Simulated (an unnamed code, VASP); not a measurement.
NbP2: VASP beside the unnamed code

INCAR

```
PREC = Accurate ; ENCUT = 520
EDIFF = 1E-7 ; ISMEAR = 0
SIGMA = 0.1 ; LREAL = F
LASPH = T ; NELM = 100
ALGO = Fast ; ISIF = 2
LWAVE = F ; LCHARG = F
GGA = PE ; NBANDS = 32
```

Contents of KPOINTS:

```
regular mesh
0
Gamma
  6 6 4
```

The input POSCAR:

```
NbP2
1.0
    4.4440020000     -1.6518650000      0.0000000000
    4.4440020000      1.6518650000      0.0000000000
   -3.6822420000      0.0000000000      6.6228940000
Nb P
2 4
Direct
    0.8401500000      0.8401500000      0.7988330000
    0.1598500000      0.1598500000      0.2011670000
    0.5972920000      0.5972920000      0.9015190000
    0.4027080000      0.4027080000      0.0984810000
    0.1326770000      0.1326770000      0.5263900000
    0.8673230000      0.8673230000      0.4736100000
```

Input for the unnamed code:

```yaml
crystal:
  lattice:
    - [4.44400167, -1.65186501, 0.0]
    - [4.44400167, 1.65186501, 0.0]
    - [-3.68224239, 0.0, 6.62289381]
  atoms:
    - { symbol: Nb, position: [0.84014982, 0.84014982, 0.79883343] }
    - { symbol: Nb, position: [0.1598502, 0.1598502, 0.20116656] }
    - { symbol: P, position: [0.59729159, 0.59729159, 0.9015187] }
    - { symbol: P, position: [0.40270844, 0.40270844, 0.09848127] }
    - { symbol: P, position: [0.13267672, 0.13267672, 0.52639049] }
    - { symbol: P, position: [0.86732328, 0.86732328, 0.47360954] }
basis:
  ecutwfc: 420
kpoints:
  mp_grid: { grid: [6, 6, 4] }
hamiltonian:
  xc: pbe
scf:
  occupations: { method: gaussian, width: 0.1 }
output:
  forces: true
  stress: true
  eigenvalues: true
```

The cell comes from a database or a generator and needn't be the stable form of this composition.

Alike in both runs: task single point; functional PBE; k mesh 6 × 6 × 4; occupations gaussian, width 0.1 eV; no spin polarisation.

|  | VASP | unnamed code |
| --- | --- | --- |
| version | VASP 6.6.1 | unnamed code |
| potentials or method | VASP PAW PBE potentials, release 64 (Nb_sv, P) | scalar-relativistic, plane waves, PAW |
| plane-wave cutoff (eV) | 520 | 420 |
| valence electrons in the cell | 46 | 46 |

|  | VASP | unnamed code | unnamed code less VASP |
| --- | --- | --- | --- |
| gap on the k mesh at the Fermi level (eV) | none | none | - |
| pressure (GPa) | -1.1 | -0.7 | +0.33 |
| largest component of the traceless stress (GPa) | 0.70 | 0.75 | +0.054 |
| rms of the force components (eV/Å) | 0.077 | 0.084 | +0.0077 |

Atom by atom the forces differ by 0.009 eV/Å (rms over components). A gap of «none» marks a metal or a gap that the smearing closes.
